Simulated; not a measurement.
**Spin–orbit splittings in TiPd**

```
Ti Pd
1.0
     3.18000    0.00000    0.00000
     0.00000    3.18000    0.00000
     0.00000    0.00000    3.18000
Ti Pd
1 1
Direct
  0.50000 0.50000 0.50000
  0.00000 0.00000 0.00000
```

Atom numbers follow the list: Ti1, Pd2.

The cell is COD entry 1523469, as deposited and not checked against the literature; nothing was relaxed.

Spin polarisation is left out, and whether a magnetic state lies lower isn't shown here.

Levels of theory: DFT, PBE, all-electron LAPW, scalar-relativistic; DFT, PBE, all-electron LAPW, Dirac equation with spin-orbit coupling.

The runs use a Γ-centred 13×13×13 k mesh, Fermi–Dirac smearing of 0.08 eV, basis error target 0.5 meV/atom, no spin polarisation.

Levels between -6 and 0 eV, each run counted from its own valence-band top where it has a gap, else its Fermi level. Scalar levels are listed once for both spins; with the coupling every spinor state is counted. Levels near the edges of the range can cross them.

Q: At Γ (0.000, 0.000, 0.000) the scalar-relativistic levels are -5.09 (×2), -3.00 (×3). What are they with spin–orbit coupling?

A: -5.11 (×4), -3.09 (×4), -2.83 (×2).

Q: At M (0.500, 0.500, 0.000) the scalar-relativistic levels are -5.27, -4.97, -3.92 (×2), -1.93, -0.72. What are they with spin–orbit coupling?

A: -5.29 (×2), -5.00 (×2), -3.99 (×2), -3.86 (×2), -1.93 (×2), -0.72 (×2).

Q: At R (0.500, 0.500, 0.500) the scalar-relativistic levels are -4.34 (×3), -1.88 (×2), -1.66 (×3). What are they with spin–orbit coupling?

A: -4.44 (×4), -4.22 (×2), -1.88 (×4), -1.78 (×2), -1.61 (×4).

Run times: of two timed runs behind this (inputs of 2 atoms), the shorter needed 35 s of wall time and the longer 4.8 min, on one thread of Arm Neoverse V2. Launch command: `dft run input.yaml --threads 1 --pin off --max-ram 2048MiB --backend cpu --events-out ev --progress --plain --runs-dir out`. The hosts were shared, and the program was a development build.
